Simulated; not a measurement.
BaSn5:

```
CELL_PARAMETERS angstrom
5.38735 0.00000 0.00000
-2.69367 4.66558 0.00000
0.00000 0.00000 7.31306
ATOMIC_POSITIONS crystal
Ba 0.00000 0.00000 0.50000
Sn 0.33333 0.66667 0.79599
Sn 0.33333 0.66667 0.20401
Sn 0.66667 0.33333 0.20401
Sn 0.00000 0.00000 0.00000
Sn 0.66667 0.33333 0.79599
```

The cell is a database's computed one.

| Property | Result |
| --- | --- |
| Program | unnamed code |
| Task | relaxation of cell and atoms |
| Functional | RPBE |
| Potentials or basis | built-in PAW |
| Cutoff | 420 eV (not typed: the program's choice for these potentials) |
| k mesh | 6 × 6 × 4 |
| Occupations | fermi-dirac, width 0.05 eV |
| Spin | no spin polarisation |

At the start: volume 30.64 Å³/atom.

**Question.** How do energy, volume and symmetry change on relaxing?

**Answer.** It ends after 4 steps and the volume is 32.17 Å³/atom (+5.0 %); space group P6/mmm (No. 191, to 0.05 Å).

Step by step:
| step | energy change (eV) | largest force (eV/Å) | volume (Å³) |
| --- | --- | --- | --- |
| 1 | 0.0000 | 0.0429 | 183.81 |
| 2 | -0.0733 | 0.0527 | 193.66 |
| 3 | -0.0762 | 0.0032 | 193.02 |
| 4 | -0.0777 | 0.0031 | 193.02 |

Final structure:
```
Ba Sn
1.0
     5.52220    0.00000    0.00000
    -2.76110    4.78237    0.00000
     0.00000    0.00000    7.30887
Ba Sn
1 5
Direct
  0.00000 0.00000 0.50000
  0.33333 0.66667 0.79569
  0.33333 0.66667 0.20431
  0.66667 0.33333 0.20431
  0.00000 0.00000 0.00000
  0.66667 0.33333 0.79569
```

Caveat: the plane-wave basis is chosen anew once the cell has moved, so the energies of steps on either side of that aren't comparable; the PAW data sets come from PBE, with cores solved anew for the run's functional, which leaves a small shift of forces and pressure.

Timing: the RPBE cell relaxation behind this (6 atoms in its input) took 26 s of wall time on 2 threads of Arm Neoverse V2, with a peak memory of 0.56 GiB. The command was `dft run input.yaml --threads 2 --pin off --max-ram 5632MiB --backend cpu --events-out ev --progress --plain --runs-dir out`. The host was shared, so the time is rough. The program was a development build.
